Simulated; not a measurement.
## NbIr3 under compression and expansion

```yaml
crystal:
  lattice:
    - [3.89000, 0.00000, 0.00000]
    - [0.00000, 3.89000, 0.00000]
    - [0.00000, 0.00000, 3.89000]
  atoms:
    - { symbol: Nb, position: [0.00000, 0.00000, 0.00000] }
    - { symbol: Ir, position: [0.00000, 0.50000, 0.50000] }
    - { symbol: Ir, position: [0.50000, 0.00000, 0.50000] }
    - { symbol: Ir, position: [0.50000, 0.50000, 0.00000] }
```

Conventional cell: a = 3.890 Å, b = 3.890 Å, c = 3.890 Å, α = 90.00°, β = 90.00°, γ = 90.00°. Nb (atom 1) has 12 Ir at 2.75 Å as nearest neighbours. Ir (atom 2) has 4 Nb at 2.75 Å and 8 Ir at 2.75 Å as nearest neighbours.

The cell comes from COD entry 1538111, which wasn't checked; take it as a given geometry.

No spin–orbit coupling, which matters for the heavy atoms here.

Methods: DFT, LDA, all-electron LAPW, scalar-relativistic; DFT, LDA, PAW with the program's default frozen-core files, scalar-relativistic.

For LAPW: a Γ-centred 9×9×9 k mesh, Fermi–Dirac smearing of 0.03 eV, basis error target 1 meV/atom, no spin polarisation. PAW takes a cutoff of 420 eV at this cell (files made with PBE, cores remade for this functional). The runs share mesh, smearing and spin set-up. Plane-wave (PAW) pressures include the program's estimate of the Pulay term.

The cell above is scaled evenly, with fractional coordinates and shape held.

```
V/V(cell)  V (Å³/atom)  P, LAPW (GPa)  P, PAW (GPa)
   0.9400       13.833          15.68         15.67
   0.9600       14.127              ?             ?
   0.9800       14.422          -0.76         -0.78
   0.9900       14.569          -4.30         -4.32
   1.0000       14.716          -7.64         -7.66
   1.0100       14.863         -10.79        -10.81
   1.0200       15.010         -13.75        -13.78
   1.0400       15.305         -19.18        -19.21
   1.0600       15.599         -24.00        -24.02
```

(1) Fill in the row V/V(cell) = 0.9600.

(2) What do Birch–Murnaghan fits to the pressures give?

Answers

(1) P, LAPW (GPa) = 6.98, P, PAW (GPa) = 6.96.

(2) LAPW: V0 = 14.39 Å³/atom, B0 = 361 GPa, B0′ = 4.8; PAW: V0 = 14.39 Å³/atom, B0 = 361 GPa, B0′ = 4.8.

Time and hardware: 18 timed runs behind this (inputs of 4 atoms) took 5.2 s to 2.8 min of wall time each (median 67 s), on one thread of Arm Neoverse V2. Launch command: `dft run input.yaml --threads 1 --pin off --max-ram 4096MiB --backend cpu --events-out ev --progress --plain --runs-dir out`. The hosts were shared, and the program was a development build.
